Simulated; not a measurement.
Method: DFT PBE, scalar-relativistic, plane waves, PAW. All cells share a 420 eV cutoff and Γ-centred k meshes spaced at most about 0.3 Å⁻¹ (about 0.25 or finer for metals, 2π included). No spin polarisation.

These are static total energies at zero pressure.

Two relaxed structures of Y2Cl3:

A.

```cif
data_structure
_symmetry_space_group_name_H-M 'P6_3/mmc'
_symmetry_Int_Tables_number 194
_cell_length_a 3.5728
_cell_length_b 3.5728
_cell_length_c 23.1447
_cell_angle_alpha 90.000
_cell_angle_beta 90.000
_cell_angle_gamma 120.000
_cell_volume 255.85
loop_
_atom_site_label
_atom_site_type_symbol
_atom_site_symmetry_multiplicity
_atom_site_Wyckoff_symbol
_atom_site_fract_x
_atom_site_fract_y
_atom_site_fract_z
_atom_site_occupancy
Y1 Y 4 f 0.33333 0.66667 0.16224 1
Cl1 Cl 2 b 0.00000 0.00000 0.25000 1
Cl2 Cl 4 f 0.33333 0.66667 0.91487 1
```

B.

```cif
data_structure
_symmetry_space_group_name_H-M 'I4/mmm'
_symmetry_Int_Tables_number 139
_cell_length_a 3.4448
_cell_length_b 3.4448
_cell_length_c 20.6213
_cell_angle_alpha 90.000
_cell_angle_beta 90.000
_cell_angle_gamma 90.000
_cell_volume 244.71
loop_
_atom_site_label
_atom_site_type_symbol
_atom_site_symmetry_multiplicity
_atom_site_Wyckoff_symbol
_atom_site_fract_x
_atom_site_fract_y
_atom_site_fract_z
_atom_site_occupancy
Y1 Y 4 e 0.00000 0.00000 0.41299 1
Cl1 Cl 2 a 0.00000 0.00000 0.00000 1
Cl2 Cl 4 e 0.00000 0.00000 0.15715 1
```

Question: Which is lower in energy, and by how much?

Answer: A is lower, by 125 meV/atom. A has space group P6_3/mmc (No. 194), 25.6 Å³/atom and no gap on its mesh; B has space group I4/mmm (No. 139), 24.5 Å³/atom and no gap. Counting Cl atoms around Y (those within 1.25 times the shortest such distance or 1.15 times the sum of covalent radii), A has Y 6 and B has Y 8. In A, around Y lie 3 Cl at 2.73 Å and 3 Cl at 2.89 Å; Cl on a site of symmetry -6m2 has 6 Y at 2.89 Å; Cl on a site of symmetry 3m has 3 Y at 2.73 Å. In B, Y is surrounded by 4 Cl at 2.83 Å, 4 Cl at 3.03 Å and 5 Y at 3.44–3.59 Å; Cl on a site of symmetry 4/mmm has 8 Y at 3.03 Å, 2 Cl at 3.24 Å and 4 Cl at 3.44 Å; around Cl on a site of symmetry 4mm lie 4 Y at 2.83 Å, 1 Cl at 3.24 Å and 4 Cl at 3.44 Å. Both come from invented guesses. The lowest form computed isn't among them: it has space group C2/m (No. 12), 27.7 Å³/atom, is reached from a Materials Project cell and lies 232 meV/atom below the best shown.

Weakly bound directions are ill-defined at this level, which has no dispersion term (P6_3/mmc, I4/mmm), and this can change margins and order among such cells. In I4/mmm an odd number of electrons in the primitive cell allows no gap without spin; a larger cell or a magnetic state could open one. A magnetic state wasn't ruled out in cells without spin, among them I4/mmm. Cells relaxed within their symmetry can be saddle points. Some candidate types were left out of the draw beforehand, so a known form may be missing.
